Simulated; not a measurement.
## TiMo: the effect of functional

The system is TiMo.

```
CELL_PARAMETERS angstrom
1.56104 -2.31224 0.00000
1.56104 2.31224 0.00000
0.00000 0.00000 4.16395
ATOMIC_POSITIONS crystal
Mo 0.00000 0.00000 0.00000
Ti 0.50000 0.50000 0.50000
```

The cell comes from a database or a generator and needn't be the stable form of this composition.

The cell isn't the ideal one: volume scaled by 0.94.

Alike in all runs:

* Program: an electronic-structure code
* Task: single point
* Potentials or basis: built-in PAW
* k mesh: 10 × 10 × 6
* Occupations: fermi-dirac, width 0.05 eV
* Spin: no spin polarisation

```tsv
functional	cutoff	pressure (GPa)
LDA	420 eV (not typed: the program's choice for these potentials)	-0.6
PBEsol	420 eV (not typed: the program's choice for these potentials)	?
r2SCAN	500 eV (not typed: the program's choice for these potentials)	10.2
```

Question: What does the run with functional PBEsol give?

Answer: Pressure 4.7 GPa.

Caveats: the PAW data sets come from PBE, with cores solved anew for the run's functional, which leaves a small shift of forces and pressure.

Runs at the PBE level aren't shown here.

Wall times with 2 atoms in the input: LDA single point, 3.9 s; PBEsol single point, 3.9 s; r2SCAN single point, 8.2 s. They ran on one thread of Intel Xeon at 2.3 GHz. The times give a sense of scale, and aren't a controlled comparison. The hosts were shared, and the program was a development build.
